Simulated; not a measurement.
Cs3Sb (Fm-3m) from a database of computed structures, relaxed with r2SCAN in a plane-wave code: the symmetry is Fm-3m (No. 225, cubic); a = 9.215 Å in the conventional setting, 48.90 Å³ an atom. Around Cs lie 4 Cs at 3.99 Å and 4 Sb at 3.99 Å; around Cs lie 8 Cs at 3.99 Å; around Sb lie 8 Cs at 3.99 Å. The primitive cell holds 4 atoms in 195.60 Å³. Calculated for a static, non-magnetic cell.

Computed values: PBE gives a gap of 0.75 eV and PBE0 (25 % exact exchange) 1.91 eV; one over PBE's mean ε∞ is 0.128. HSE06 (4×4×4) gives a least gap of 1.32 eV and a least direct gap of 1.73 eV. r2SCAN's ε∞ is 6.55.

What is the density?
The cell holds 3 Cs, 1 Sb: M = 3×132.905 + 1×121.760 = 520.48 u in V = 195.60 Å³. ρ = 1.66054 × M/V = 1.66054 × 520.48/195.60 = 4.419 g/cm³, for the static r2SCAN lattice.

Taking the gap as linear in the share of unscreened exchange, estimate the gap of the hybrid whose share is 1/ε∞.
The slope is (1.91 − 0.75)/0.25 = 4.64 eV per unit share, so E_g ≈ 0.75 + 4.64 × 0.128 = 1.34 eV. The run with that share gives 1.32 eV (4×4×4 mesh), -0.02 eV from the straight line.

At what wavelength does absorption set in by HSE06, excitons left aside?
λ = 1239.84 eV nm/E: 939 nm for the least gap, where it needs phonons and is weak, and 717 nm for direct transitions.

What refractive index and reflectivity at normal incidence follow, below the gap and above the phonons?
n = √6.55 = 2.559; R = ((n − 1)/(n + 1))² = (1.559/3.559)² = 19.2 % a face.

Spin-orbit coupling is left out, which matters wherever the heavy atoms make up the band edges.

The meshes of the hybrids are coarse, so their gaps aren't converged to the digits shown.

Timing: 9 timed runs behind this (inputs of 4 atoms) took 2.6 s to 2.7 min of wall time each (median 41 s), on 2 threads of Intel Xeon Platinum 8488C (Sapphire Rapids). Of these: PBE band structure, 4.6 s; PBE relaxation, 5 s; r2SCAN relaxation, 13 s; HSE06 single point, 2.4 min; PBE0 single point, 2.4 min. The times give a sense of scale, and aren't a controlled comparison. The hosts were shared with other jobs. The program was a development build.
